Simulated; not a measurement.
The system is Cu3N.

```
Cu N
1.0
     3.80700    0.00000    0.00000
     0.00000    3.80700    0.00000
     0.00000    0.00000    3.80700
Cu N
3 1
Direct
  0.00000 0.00000 0.50000
  0.00000 0.50000 0.00000
  0.50000 0.00000 0.00000
  0.00000 0.00000 0.00000
```

Base run:

* Program: an electronic-structure code
* Functional: PBEsol
* Potentials or basis: all-electron LAPW, non-relativistic
* Cutoff: 411 eV (chosen from the basis error)
* Basis error allowed: 0.002 eV/atom
* k mesh: 7 × 7 × 7
* Occupations: fermi-dirac, width 0.05 eV
* Spin: no spin polarisation

Its results: pressure -1.5 GPa.

Q: The run is repeated on the same cell with these changes: potentials or basis from all-electron LAPW, non-relativistic to all-electron LAPW, inner shells corrected to Dirac's equation. What comes out?

A: Pressure -4.2 GPa.

Two timed runs behind this (PBEsol band structure; inputs of 4 atoms) took 33 s of wall time each, on 2 threads of Intel Xeon at 2.5 GHz (Skylake/Cascade Lake). The hosts were shared with other jobs. The program was a development build.
